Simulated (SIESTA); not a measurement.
The system is TaF3.

```xyz
4
Lattice="3.9012 0.0000 0.0000 0.0000 3.9012 0.0000 0.0000 0.0000 3.9012" Properties=species:S:1:pos:R:3 pbc="T T T"
Ta    0.0000    0.0000    0.0000
F     0.0000    0.0000    1.9506
F     0.0000    1.9506    0.0000
F     1.9506    0.0000    0.0000
```

Base run:

```yaml
Program: SIESTA 5.4.2
Functional: vdW-DF-cx
Potentials_or_basis: PseudoDojo 0.4 standard (PBE files)
Basis: DZP (energy shift 0.003 Ry; two zetas on semicore shells)
Grid_cutoff: 800 Ry
Energy_shift: 0.003 Ry
k_mesh: 7 × 7 × 7
Occupations: fermi-dirac, width 0.05 eV
Spin: no spin polarisation
```

Its results: band gap on the k mesh none (metal or under the smearing width); pressure 25.8 GPa.

Question: After a change of settings the same cell gave: band gap on the k mesh none (metal or under the smearing width); pressure 24.7 GPa. Which change was it?
A. functional from vdW-DF-cx to vdW-DF
B. functional from vdW-DF-cx to VV10
C. functional from vdW-DF-cx to PBE
D. functional from vdW-DF-cx to vdW-DF-C09

Answer: D.

Caveats: short orbitals over semicore shells can move pressures by several GPa; the potentials were made for another functional, which shifts forces and pressure; the basis of atomic orbitals isn't converged, which shifts pressures, moduli and gaps.

Not every run made on this cell is shown here.

Cost: 8 timed runs behind this (inputs of 4 atoms) took 43 to 91 s of wall time each (median 76 s), on one thread of Intel Xeon 6975P-C (Granite Rapids) or Intel Xeon Platinum 8488C (Sapphire Rapids). Among them: PBE single point, 43 s; VV10 single point, 73 s; vdW-DF single point, 77 s; vdW-DF-cx single point, 86 s. The times give a sense of scale, and aren't a controlled comparison. The hosts were shared with other jobs.
